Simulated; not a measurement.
# AlIr (P1) in the unnamed code: convergence with scf convergence dr2 threshold

Aim: find how far scf convergence dr2 threshold must go before the results for AlIr settle, at r2SCAN. This setting moves, with any that are tied to it; all else stays.

All numbers are computed with the unnamed code; they aren't measurements. Logs are shortened: lines on timing, memory, paths and dates and some standing lists are left out, and cuts for length are marked.

## (1) The cell of the first run

The typed cell holds 2 atoms: a = 2.995 Å, b = 2.995 Å, c = 2.995 Å, α = 90.00°, β = 90.00°, γ = 90.00°.

The cell comes from a database or a generator and needn't be the stable form of this composition.

The cell isn't the ideal one: atoms moved at random, drawn with an rms of 0.05 Å.

## (2) With scf convergence dr2 threshold 0.01

Contents of input.yaml:

```yaml
crystal:
  lattice:
    - [2.99455485, 0.0, 0.0]
    - [0.0, 2.99455485, 0.0]
    - [0.0, 0.0, 2.99455485]
  atoms:
    - { symbol: Ir, position: [0.513149, 0.503539, 0.486059] }
    - { symbol: Al, position: [0.013663, -0.000396, 0.000451] }
hamiltonian:
  xc: r2scan
  pseudopotentials: { kind: paw, source: jth }
kpoints:
  mp_grid: { grid: [6, 6, 6] }
scf:
  occupations: { method: fermi_dirac, width: 0.05 }
  convergence: { dr2_threshold: 0.01 }
output:
  forces: true
  stress: true
  eigenvalues: true
```

Potentials or basis: JTH PAW.

On the command line:

```
dft run input.yaml --threads 2 --pin off --max-ram 5632MiB --backend cpu --events-out ev --progress --plain --runs-dir out
```

Output:

```text
Warning: the checks of this Ir dataset prove no rule for summing its radial tables, as where they were carried onto another mesh than they were made on, and Gregory's rule is taken, under which a leading mesh point left out moves its sums only by what lay on the interval it spanned. That does not make them correct, and they differ from Quantum ESPRESSO's on this file; a re-export a fraction of a mesh step off can move them. hamiltonian.pseudopotentials.radial_quadrature: simpson_from_first_knot sums it by `pw.x`'s rule; on a PAW file no value gives `pw.x`'s numbers. What more to know: hamiltonian.pseudopotentials.radial_quadrature, in the input reference
Warning: the checks of this Al dataset prove no rule for summing its radial tables, as where they were carried onto another mesh than they were made on, and Gregory's rule is taken, under which a leading mesh point left out moves its sums only by what lay on the interval it spanned. That does not make them correct, and they differ from Quantum ESPRESSO's on this file; a re-export a fraction of a mesh step off can move them. hamiltonian.pseudopotentials.radial_quadrature: simpson_from_first_knot sums it by `pw.x`'s rule; on a PAW file no value gives `pw.x`'s numbers. What more to know: hamiltonian.pseudopotentials.radial_quadrature, in the input reference
Warning: scf.convergence.dr2_threshold = 1e-2 eV is looser than this run's default, which is 1e-7 eV or tighter. The error in the forces grows as the threshold's square root, so leave the key out unless less accurate forces are enough
Warning: output.stress: scf.convergence.dr2_threshold = 1e-2 eV is looser than the 2e-10 eV advised for a printed stress (1e-10 eV for each atom of the cell: 2). What an SCF threshold leaves in a stress goes as its square root, and in the free energy as the threshold itself, and one threshold admits the most on a small cell: of the crystals measured, under no hybrid functional and no lock of the moments, on runs that ended without the residual-converged pass, on stresses that held no estimate of that error, the worst erred by over 100 MPa in a component at 1e-7 eV an atom and by under 5 at 1e-10. Set scf.convergence.dr2_threshold to 2e-10 eV or tighter. The threshold is an SCF's pass mark: one that does not reach it within its budget of iterations ends unconverged, or closes short of it on a stop that the run arms, and scf.convergence.dr2_threshold's page says what that costs each kind of run
Warning: RAYON_NUM_THREADS=2 ignored (pool sized by the plan → 2); use --threads N
Engine: dft, x86_64-unknown-linux-gnu
Pseudopotentials: kind: paw
Pseudopotential: Ir, paw, valence charge 15, recommended cutoff 720 eV (normal), Ir.paw
Pseudopotential: Al, paw, valence charge 3, recommended cutoff 570 eV (normal), Al.paw
Functional definition: r2SCAN
  parameter k0 = 0.174
  parameter k1 = 0.065
  parameter a1 = 4.9479
  exchange = r2scan_x(k0 = k0, k1 = k1, a1 = a1)
  correlation = r2scan_c
Crystal: 2 atoms, lattice volume = 26.853 Å³
Basis set: ecut = 720 eV, 1189 PW (Γ), exchange–correlation on 108×108×108 points (64 copies of the dense FFT grid, shifted against one another)
Bands: 13, of which v1, the nominal top of the filled ones, is band 9 counted from 1 (8 counted from 0)
Symmetry: 1 space group operations
Space group: P1 (ITA 1), of the structure as read, at distance tolerance 3.0e-5 Å
k-points: 112 of 216 (time reversal used)
Non-local potential: Ir, projectors of the file, l = 0: 2, l = 1: 2, l = 2: 2
Non-local potential: Al, projectors of the file, l = 0: 2, l = 1: 2
PAW form: soft (Blöchl's): semilocal exchange-correlation on the pseudo side does not see the compensation charge
PAW frozen core: Ir, regenerated for the run's functional (the file was generated under x = pbe(κ = 0.804, μ = 0.2195149727645171), c = pbe(β = 0.06672455060314922))
PAW frozen core: Al, regenerated for the run's functional (the file was generated under x = pbe(κ = 0.804, μ = 0.2195149727645171), c = pbe(β = 0.06672455060314922))
PAW one-centre angular grid: Ir, 590 points (default); XC on 160 Gauss nodes
PAW one-centre angular grid: Al, 302 points (default); XC on 160 Gauss nodes
Initial density: superposition of atomic densities (chi_scale 0.1, normalization cell, long waves kept (reshape's long-wave potential 0.00 eV rms))
Initial wavefunctions: pseudopotential atomic-orbital guess
Functional: x = r2scan, c = r2scan; τ floored in thin density (d = 2e-4 eV/Å³)
SCF iter   1: F=—  HF=-11715.991059 eV  |F-HF|=—  |Δ(HF+E_count)|=         —  Δρ=8.60e-2  dr2=2.17e0  dr2_τ=8.23e-2  ethr=3.10e-3  ⟨swp⟩=14.3  Hψ=17307  notcnv=0
preconditioner: auto → none  [metal: Δε(μ)=0.128 eV  Ē_g=10.037 eV  σ=0.050 eV  W_gap=0.45  n_scr=6 (ndim 8)  ℏωp=24.8 eV  f_vac=0.003  D(μ)=0.77/eV (n_scr^D=6)  sad-step TF]
SCF iter   2: F=—  HF=-11715.600250 eV  |F-HF|=—  |Δ(HF+E_count)|=   3.91e-1  Δρ=3.48e-2  dr2=2.85e-1  dr2_τ=1.51e-2  ethr=3.10e-3  ⟨swp⟩=2.8  Hψ=3562  notcnv=0
SCF iter   3: F=—  HF=-11715.611322 eV  |F-HF|=—  |Δ(HF+E_count)|=   1.11e-2  Δρ=8.08e-3  dr2=1.60e-2  dr2_τ=4.52e-4  ethr=1.58e-3  ⟨swp⟩=2.6  Hψ=2408  notcnv=0
iter 4 met the thresholds in force, and the SCF goes on: an eigenvalue changes by 379.53 meV, over its tolerance of 203.22 meV (output.eigenvalues, Limitations)
SCF iter   4: F=-11715.617157 eV  HF=-11715.618984 eV  |F-HF|=1.83e-3  |Δ(HF+E_count)|=   7.66e-3  Δρ=2.99e-3  dr2=3.12e-3  dr2_τ=1.39e-4  ethr=5.56e-5  ⟨swp⟩=7.5  Hψ=10831  notcnv=0
iter 5 met the thresholds in force, and the SCF goes on: an eigenvalue changes by 44.34 meV, over its tolerance of 22.04 meV (output.eigenvalues, Limitations)
SCF iter   5: F=-11715.618872 eV  HF=-11715.618880 eV  |F-HF|=7.65e-6  |Δ(HF+E_count)|=   1.04e-4  Δρ=3.55e-4  dr2=4.31e-5  dr2_τ=1.21e-6  ethr=1.73e-5  ⟨swp⟩=6.6  Hψ=9056  notcnv=0
Mixer restart at iter 5: flushing history
iter 6 met the thresholds in force, and the SCF goes on: an eigenvalue changes by 89.40 meV, over its tolerance of 44.34 meV (output.eigenvalues, Limitations)
SCF iter   6: F=-11715.618763 eV  HF=-11715.618947 eV  |F-HF|=1.84e-4  |Δ(HF+E_count)|=   6.74e-5  Δρ=7.27e-4  dr2=2.12e-4  dr2_τ=6.90e-6  ethr=2.40e-7  ⟨swp⟩=4.5  Hψ=8257  notcnv=0  κ⁻¹=1.0e0(r=1)
SCF iter   7: F=-11715.618894 eV  HF=-11715.618895 eV  |F-HF|=1.15e-6  |Δ(HF+E_count)|=   5.20e-5  Δρ=6.45e-5  dr2=1.47e-6  dr2_τ=6.25e-8  ethr=2.40e-7  ⟨swp⟩=4.2  Hψ=7737  notcnv=0
SCF 1 converged in 7 iterations: F = -11715.618894 eV  dr2 = 1.47e-6
SCF converged after 7 iterations
an eigenvalue changed by more than its tolerance at an iteration that met the thresholds in force, so the SCF went on 3 times, its first undamped step at iteration 5: the last check found none over its tolerance
Free energy (F): -11715.618894 eV
Harris-Foulkes:  -11715.618895 eV  (|F-HF|=1.15e-6)
Internal energy: -11715.610321 eV  (E = F + TS)
E sigma→0 (E₀):  -11715.614607 eV
Entropy (-TS):   -0.008573 eV (-4.287 meV/atom)
Fermi energy:    18.676614 eV
--- Per-component energies (eV) ---
  E_band       = -33.103655
  E_kinetic    = 291.790970
  E_local      = -1164.889334  (includes V_loc(G=0)·N_el)
  E_nonlocal   = 452.635980
  E_hartree    = 396.754331
  E_xc         = -121.436390
  E_vxc        = -164.046762  (∫ρ·V_xc dr)
  E_paw        = -9801.036213  (= ΣΔE_a)
  E_vpaw       = -253.138857  (= ΣTr[D̂ρ^β])
  E_aug_tail   = 0.000048  (compensation charges beyond the density's cutoff)
  E_vtau       = 11.078493  (kinetic-family band-sum trace: ∫τ·v_τ [+ j·A + Jᵃ·Aᵃ] dr)
  E_ewald      = -1769.712276
  E_core_change = 0.282563  (= ΣΔE_core)
  E_smearing   = -0.008573  (= −TS)
  E_closure    = 0.000000  (closes the sum)
  Σ components = -11715.618894   (vs F -11715.618894, Δ=0.00e0)
--- Forces (eV/Å), atoms counted from 1 ---
  atom   1  Ir     0.01152063    -0.08810147     0.32020902
  atom   2  Al    -0.01147455     0.08779886    -0.31908146
  max |Σ_I F_I| component: 1.13e-3 eV/Å
--- Stress (GPa, compression-positive) ---
        1.428561      -0.003438       0.012491
       -0.003438       1.418534      -0.095569
        0.012491      -0.095569       1.293511
  P = ⅓ Tr σ = 1.3802 GPa (13.802 kbar)
--- Band table (eV; the first three rows and the last of 112) ---
  k-point 0: bands = ["-32.5483", "-32.5483", "-32.5474", "5.6199", "12.4659", "12.4676", "16.5887", "16.5924", "16.5929", "23.0933", "23.0940", "23.0965", "26.8364"]
  k-point 1: bands = ["-32.5914", "-32.5446", "-32.5446", "6.2036", "12.6351", "12.6554", "15.9496", "15.9499", "16.6589", "21.0074", "24.1748", "24.1753", "26.8548"]
  k-point 2: bands = ["-32.6785", "-32.5373", "-32.5372", "7.7882", "12.2700", "13.0755", "14.9783", "14.9787", "16.8018", "19.0621", "25.6035", "26.4209", "26.4212"]
  k-point 111: bands = ["-32.6841", "-32.6840", "-32.6831", "11.3578", "11.3616", "11.3618", "18.4636", "18.4641", "20.0569", "20.6511", "20.6515", "20.6574", "25.2985"]
```

Wall time 5 s (2 threads of AMD EPYC 9R45 (Zen 5), shared host); peak memory 0.48 GiB.

What came out:

```
Free energy            : -11715.6189 eV
Pressure               : 1.4 GPa
Largest force          : 0.332 eV/Å
Band gap on the k mesh : none (metal or under the smearing width)
```

## (3) With scf convergence dr2 threshold 0.001

input.yaml, as its differences from that of step 2:

```diff
@@ -15,3 +15,3 @@
   occupations: { method: fermi_dirac, width: 0.05 }
-  convergence: { dr2_threshold: 0.01 }
+  convergence: { dr2_threshold: 0.001 }
 output:
```

Potentials or basis: JTH PAW.

On the command line:

```
dft run input.yaml --threads 2 --pin off --max-ram 5632MiB --backend cpu --events-out ev --progress --plain --runs-dir out
```

It took 3.7 s on 2 threads of AMD EPYC 9R45 (Zen 5), shared host; peak memory 0.48 GiB.

Results:

```
Free energy            : -11715.6189 eV
Pressure               : 1.4 GPa
Largest force          : 0.333 eV/Å
Band gap on the k mesh : none (metal or under the smearing width)
```

## (4) With scf convergence dr2 threshold 0.0001

input.yaml, as its differences from that of step 3:

```diff
@@ -15,3 +15,3 @@
   occupations: { method: fermi_dirac, width: 0.05 }
-  convergence: { dr2_threshold: 0.001 }
+  convergence: { dr2_threshold: 0.0001 }
 output:
```

On the command line:

```
dft run input.yaml --threads 2 --pin off --max-ram 5632MiB --backend cpu --events-out ev --progress --plain --runs-dir out
```

Run time: 3.8 s. Hardware: 2 threads of AMD EPYC 9R45 (Zen 5), shared host; peak memory 0.48 GiB.

What came out:

```yaml
Free_energy: -11715.6189 eV
Pressure: 1.4 GPa
Largest_force: 0.333 eV/Å
Band_gap_on_the_k_mesh: none (metal or under the smearing width)
```

## (5) With scf convergence dr2 threshold 1e-05

input.yaml, as its differences from that of step 4:

```diff
@@ -15,3 +15,3 @@
   occupations: { method: fermi_dirac, width: 0.05 }
-  convergence: { dr2_threshold: 0.0001 }
+  convergence: { dr2_threshold: 1.0e-05 }
 output:
```

On the command line:

```
dft run input.yaml --threads 2 --pin off --max-ram 5632MiB --backend cpu --events-out ev --progress --plain --runs-dir out
```

Wall time 3.1 s (2 threads of AMD EPYC 9R45 (Zen 5), shared host); peak memory 0.49 GiB.

Results:

- Free energy: -11715.6189 eV
- Pressure: 1.4 GPa
- Largest force: 0.333 eV/Å
- Band gap on the k mesh: none (metal or under the smearing width)

## (6) With scf convergence dr2 threshold 1e-06

input.yaml, as its differences from that of step 5:

```diff
@@ -15,3 +15,3 @@
   occupations: { method: fermi_dirac, width: 0.05 }
-  convergence: { dr2_threshold: 1.0e-05 }
+  convergence: { dr2_threshold: 1.0e-06 }
 output:
```

Potentials or basis: JTH PAW.

On the command line:

```
dft run input.yaml --threads 2 --pin off --max-ram 5632MiB --backend cpu --events-out ev --progress --plain --runs-dir out
```

Wall time 3.5 s (2 threads of AMD EPYC 9R45 (Zen 5), shared host); peak memory 0.48 GiB.

Results (log left out):

| Item | Value |
| --- | --- |
| Free energy | -11715.6189 eV |
| Pressure | 1.4 GPa |
| Largest force | 0.332 eV/Å |
| Band gap on the k mesh | none (metal or under the smearing width) |

## (7) With scf convergence dr2 threshold 1e-07

input.yaml, as its differences from that of step 6:

```diff
@@ -15,3 +15,3 @@
   occupations: { method: fermi_dirac, width: 0.05 }
-  convergence: { dr2_threshold: 1.0e-06 }
+  convergence: { dr2_threshold: 1.0e-07 }
 output:
```

On the command line:

```
dft run input.yaml --threads 2 --pin off --max-ram 5632MiB --backend cpu --events-out ev --progress --plain --runs-dir out
```

Run time: 3.6 s. Hardware: 2 threads of AMD EPYC 9R45 (Zen 5), shared host; peak memory 0.48 GiB.

It converged, with:

* Free energy: -11715.6189 eV
* Pressure: 1.4 GPa
* Largest force: 0.332 eV/Å
* Band gap on the k mesh: none (metal or under the smearing width)

## (8) With scf convergence dr2 threshold 1e-09

input.yaml, as its differences from that of step 7:

```diff
@@ -15,3 +15,3 @@
   occupations: { method: fermi_dirac, width: 0.05 }
-  convergence: { dr2_threshold: 1.0e-07 }
+  convergence: { dr2_threshold: 1.0e-09 }
 output:
```

On the command line:

```
dft run input.yaml --threads 2 --pin off --max-ram 5632MiB --backend cpu --events-out ev --progress --plain --runs-dir out
```

It took 3.4 s on 2 threads of AMD EPYC 9R45 (Zen 5), shared host; peak memory 0.48 GiB.

It converged, with:

| Quantity | Value |
| --- | --- |
| Free energy | -11715.6189 eV |
| Pressure | 1.4 GPa |
| Largest force | 0.332 eV/Å |
| Band gap on the k mesh | none (metal or under the smearing width) |

## (9) With scf convergence dr2 threshold 1e-11

input.yaml, as its differences from that of step 8:

```diff
@@ -15,3 +15,3 @@
   occupations: { method: fermi_dirac, width: 0.05 }
-  convergence: { dr2_threshold: 1.0e-09 }
+  convergence: { dr2_threshold: 1.0e-11 }
 output:
```

Potentials or basis: JTH PAW.

On the command line:

```
dft run input.yaml --threads 2 --pin off --max-ram 5632MiB --backend cpu --events-out ev --progress --plain --runs-dir out
```

It took 3.6 s on 2 threads of AMD EPYC 9R45 (Zen 5), shared host; peak memory 0.49 GiB.

It converged, with:

* Free energy: -11715.6189 eV
* Pressure: 1.4 GPa
* Largest force: 0.332 eV/Å
* Band gap on the k mesh: none (metal or under the smearing width)

## (10) Result

| scf convergence dr2 threshold | energy less the tightest run, at zero smearing (meV/atom) | SCF cycles | CPU time (s) | peak memory (GiB) |
| --- | --- | --- | --- | --- |
| 0.01 | 0.00 | 7 | 9.8 | 0.48 |
| 0.001 | 0.00 | 6 | 7.3 | 0.48 |
| 0.0001 | 0.00 | 6 | 7.3 | 0.48 |
| 1e-05 | 0.00 | 6 | 6 | 0.49 |
| 1e-06 | 0.00 | 7 | 6.9 | 0.48 |
| 1e-07 | 0.00 | 8 | 7 | 0.48 |
| 1e-09 | 0.00 | 9 | 6.7 | 0.48 |
| 1e-11 | 0.00 | 10 | 7 | 0.49 |

Against the tightest run, the energy stays within 1 meV/atom from 0.01 on. The tightest run that finished is the yardstick and may itself not be fully converged.
